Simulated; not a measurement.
**K₄ZnAs₂: input and output**

Input file of the program:

```yaml
crystal:
  lattice:
    - [5.823855, 0.0, 0.0]
    - [2.911523, 5.044308, 0.0]
    - [2.911796, 1.681436, 9.065783]
  atoms:
    - { symbol: K, position: [0.7912, 0.7912, 0.6264] }
    - { symbol: K, position: [0.2088, 0.2088, 0.3736] }
    - { symbol: K, position: [0.61521, 0.61521, 0.15437] }
    - { symbol: K, position: [0.38479, 0.38479, 0.84563] }
    - { symbol: Zn, position: [0.0, 0.0, 0.0] }
    - { symbol: As, position: [0.91465, 0.91465, 0.25605] }
    - { symbol: As, position: [0.08535, 0.08535, 0.74395] }
  symmetry: { tolerance: 0.0003 }
kpoints:
  mp_grid: { grid: [5, 5, 5], shift: [0, 0, 0] }
  band_path:
    path:
      - [0.0, 0.0, 0.0]
      - [0.0, 0.0, 0.5]
      - [0.62076411, 0.31033894, 0.81036804]
      - [0.68954842, 0.31032938, 0.49995966]
      - [0.49996524, 0.49996529, 0.49997713]
      - [0.0, 0.0, 0.0]
      - [0.68954842, 0.34472632, 0.34475864]
      - [0.65515626, 0.31033416, 0.65516385]
      - [0.49996524, -6.95e-05, 0.49996553]
      - [0.0, 0.0, 0.0]
    npoints: 6
magnetization:
  spin_polarized: false
scf:
  occupations: { method: fermi_dirac }
  lower_state_search: "off"
  max_iter: 200
hamiltonian:
  pseudopotentials: { kind: paw }
  xc: pbe
basis:
  ecutwfc: 420
  fft_grid_basis: typed
output:
  forces: true
  stress: true
  eigenvalues: true
  bader: true
  populations: true
  elf: true
  write_potential: true
  volumetric_format: npy
  dos:
    e_range: [-12, 8]
    de: 0.05
    projected: { site_lists: { As: [As], K: [K], Zn: [Zn] } }
checkpoint:
  read: saved_state
```

The saved state is an earlier solution for the same cell, perhaps on another mesh. 

Output (shortened):

```
Warning: crystal.lattice misses the space group found at crystal.symmetry.tolerance 3.0e-4 in a digit that the deck types, which is why this is a warning: making the lattice exact moves one of its numbers by a whole unit of that number's last typed decimal, or more.
Pseudopotentials: kind: paw
Pseudopotential: K, paw, valence charge 9, recommended cutoff 420 eV (normal), K.paw
Pseudopotential: Zn, paw, valence charge 12, recommended cutoff 420 eV (normal), Zn.paw
Pseudopotential: As, paw, valence charge 15, recommended cutoff 420 eV (normal), As.paw
Functional definition: PBE
  exchange = pbe_x(kappa = kappa, mu = beta*pi^2/3)
  correlation = pbe_c(beta = beta)
Crystal: 7 atoms, lattice volume = 266.328 Å³
Basis set: ecut = 420 eV, 5239 PW (Γ), exchange–correlation on 80×80×144 points (8 copies of the dense FFT grid, shifted against one another)
Bands: 47, of which v1, the nominal top of the filled ones, is band 39 counted from 1 (38 counted from 0)
Symmetry: 12 space group operations
Space group: R-3m (ITA 166), of the structure as read, at distance tolerance 1.9e-3 Å
k-points: 19 of 125
Initial density: read from a saved state, or passed on in memory by an earlier SCF of this step, an earlier step, the calling program or the single point that the run made first
Functional: x = pbe(κ = 0.804, μ = 0.2195), c = pbe(β = 0.0667)
SCF iter   1: F=—  Δρ=3.51e-4  dr2=7.34e-4
SCF iter   2: F=—  Δρ=1.80e-4  dr2=1.14e-4
SCF iter   3: F=—  Δρ=1.06e-4  dr2=4.59e-5
SCF iter   4: F=—  Δρ=4.41e-5  dr2=5.84e-6
SCF iter   5: F=—  Δρ=1.44e-5  dr2=1.08e-6
SCF iter   6: F=—  Δρ=4.07e-6  dr2=1.03e-7
SCF iter   7: F=-19185.6973 eV  Δρ=2.56e-6  dr2=2.42e-8
Free energy (F): -19185.6973 eV
Harris-Foulkes:  -19185.6973 eV  (|F-HF|=3.84e-8)
Internal energy: -19185.6934 eV  (E = F + TS)
E sigma→0 (E₀):  -19185.6954 eV
Entropy (-TS):   -0.0039 eV (-0.556 meV/atom)
Fermi energy:    4.1337 eV
--- Per-component energies (eV) ---
  E_band       = -1090.7925
  E_kinetic    = 1350.8835
  E_local      = -9918.9294  (includes V_loc(G=0)·N_el)
  E_nonlocal   = -680.1062
  E_hartree    = 4534.3610
  E_xc         = -835.4361
  E_vxc        = -868.7015  (∫ρ·V_xc dr)
  E_paw        = -8622.1630  (= ΣΔE_a)
  E_vpaw       = -42.6635  (= ΣTr[D̂ρ^β])
  E_aug_tail   = -0.0004  (compensation charges beyond the density's cutoff)
  E_ewald      = -5014.3029
  E_smearing   = -0.0039  (= −TS)
--- Forces (eV/Å), atoms counted from 1 ---
  atom   1  K      0.0000     0.0000    -0.0024
  atom   2  K      0.0000     0.0000     0.0024
  atom   3  K      0.0000     0.0000     0.0035
  atom   4  K      0.0000     0.0000    -0.0035
  atom   5  Zn     0.0000     0.0000     0.0000
  atom   6  As     0.0000     0.0000     0.0098
  atom   7  As     0.0000     0.0000    -0.0098
--- Stress (GPa, compression-positive) ---
       -0.2285       0.0000       0.0000
        0.0000      -0.2285       0.0000
        0.0000       0.0000      -0.1281
  P = ⅓ Tr σ = -0.1950 GPa (-1.950 kbar)
--- Bader charges: 7 sites ---
  site symbol  charge [e]  shift [e]
     0      K      0.7301     0.0000
     1      K      0.7301     0.0000
     2      K      0.7293     0.0000
     3      K      0.7293     0.0000
     4     Zn     -0.0149     0.0004
     5     As     -1.4521     0.0002
     6     As     -1.4520     0.0002
```

Total energies depend on the potentials used, so only differences within one code and one set of settings carry meaning.

Origin: a database entry at a rescaled volume.

Run time: the run behind this (7 atoms in its input) took 74 s on one thread (processor not recorded). The program was a development build.
